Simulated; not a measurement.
Input for the program (plane-wave DFT, PAW):

```yaml
crystal:
  lattice:
    - [-1.5795391672, 1.5795391672, 1.3214917403]
    - [1.5795391672, -1.5795391672, 1.3214917403]
    - [1.5795391672, 1.5795391672, -1.3214917403]
  atoms:
    - { symbol: Si, position: [0.0, 0.0, 0.0] }
basis:
  ecutwfc: 420
kpoints:
  mp_grid: { grid: [20, 20, 20] }
hamiltonian:
  xc: pbe
scf:
  occupations: { method: gaussian, width: 0.1 }
output:
  forces: true
  stress: true
  eigenvalues: true
  populations: true
```

It can be run as
```bash
dft run input.yaml --threads 1 --pin off --backend cpu --events-out ev --progress --plain --runs-dir out  # memory cap (--max-ram) not shown
```

Theory: DFT PBE, scalar-relativistic, plane waves, PAW.

From the run's log, abridged (iterations and final results):

```
SCF iter   1: F=—  HF=-635.285336 eV  |F-HF|=—  |Δ(HF+E_count)|=         —  Δρ=1.94e-3  dr2=2.82e-4  ethr=1.77e-3  ⟨swp⟩=4.9  Hψ=36091  notcnv=0
SCF iter   2: F=—  HF=-635.285419 eV  |F-HF|=—  |Δ(HF+E_count)|=   8.34e-5  Δρ=9.58e-4  dr2=6.36e-5  ethr=7.04e-6  ⟨swp⟩=1.8  Hψ=9545  notcnv=0
SCF iter   3: F=—  HF=-635.285450 eV  |F-HF|=—  |Δ(HF+E_count)|=   3.12e-5  Δρ=5.43e-5  dr2=2.78e-7  ethr=1.59e-6  ⟨swp⟩=2.0  Hψ=4854  notcnv=0
SCF iter   4: F=-635.285450 eV  HF=-635.285450 eV  |F-HF|=1.35e-8  |Δ(HF+E_count)|=   4.68e-8  Δρ=1.62e-5  dr2=1.25e-8  ethr=6.94e-9  ⟨swp⟩=2.0  Hψ=4961  notcnv=0
SCF iter   5: F=-635.285450 eV  HF=-635.285450 eV  |F-HF|=1.54e-10  |Δ(HF+E_count)|=   1.40e-8  Δρ=1.64e-6  dr2=1.17e-10  ethr=3.13e-10  ⟨swp⟩=2.0  Hψ=4941  notcnv=0
SCF iter   6: F=-635.285450 eV  HF=-635.285450 eV  |F-HF|=2.27e-13  |Δ(HF+E_count)|=  1.59e-10  Δρ=1.11e-7  dr2=6.31e-13  ethr=2.92e-12  ⟨swp⟩=1.5  Hψ=12330  notcnv=0
SCF 1 converged in 6 iterations: F = -635.285450 eV  dr2 = 6.31e-13
SCF converged after 6 iterations
Free energy (F): -635.285450 eV
Harris-Foulkes:  -635.285450 eV  (|F-HF|=2.27e-13)
Internal energy: -635.282873 eV  (E = F + TS)
E sigma→0 (E₀):  -635.284162 eV
Entropy (-TS):   -0.002577 eV (-2.577 meV/atom)
Fermi energy:    11.999575 eV
--- Per-component energies (eV) ---
  E_band       = 23.897932
  E_kinetic    = 43.173505
  E_local      = 5.536600  (includes V_loc(G=0)·N_el)
  E_nonlocal   = 25.499860
  E_hartree    = 0.354954
  E_xc         = -56.853837
  E_vxc        = -48.957486  (∫ρ·V_xc dr)
  E_paw        = -512.331681  (= ΣΔE_a)
  E_vpaw       = -2.064460  (= ΣTr[D̂ρ^β])
  E_aug_tail   = 0.000006  (compensation charges beyond the density's cutoff)
  E_ewald      = -140.662279
  E_smearing   = -0.002577  (= −TS)
--- Forces (eV/Å), atoms counted from 1 ---
  atom   1  Si     0.00000000     0.00000000     0.00000000
--- Stress (GPa, compression-positive) ---
       11.611511       0.000000       0.000000
        0.000000      11.611511       0.000000
        0.000000       0.000000       8.430216
  P = ⅓ Tr σ = 10.5511 GPa (105.511 kbar)
--- Band table (eV; the first three rows and the last of 641) ---
  k-point 0: bands = ["-3.2956", "22.1221", "23.2109", "23.2109", "25.7775", "26.4780"]
  k-point 1: bands = ["-3.2229", "20.7339", "23.2501", "23.9840", "25.6412", "26.0818"]
  k-point 2: bands = ["-3.0049", "18.6872", "23.3635", "24.4769", "24.6773", "26.4100"]
  k-point 640: bands = ["9.7361", "9.7361", "11.2290", "13.0371", "15.5874", "18.1289"]
--- Löwdin populations: 1 site ---
  site symbol q [e]
     0     Si      3.8968
  spilling = 0.025800 (of n_electrons = 4.000000)
```

The calculation finished and met its thresholds.

Time and hardware: the PBE single point behind this took 4 s of wall time on one thread (processor not recorded). The program was a development build.
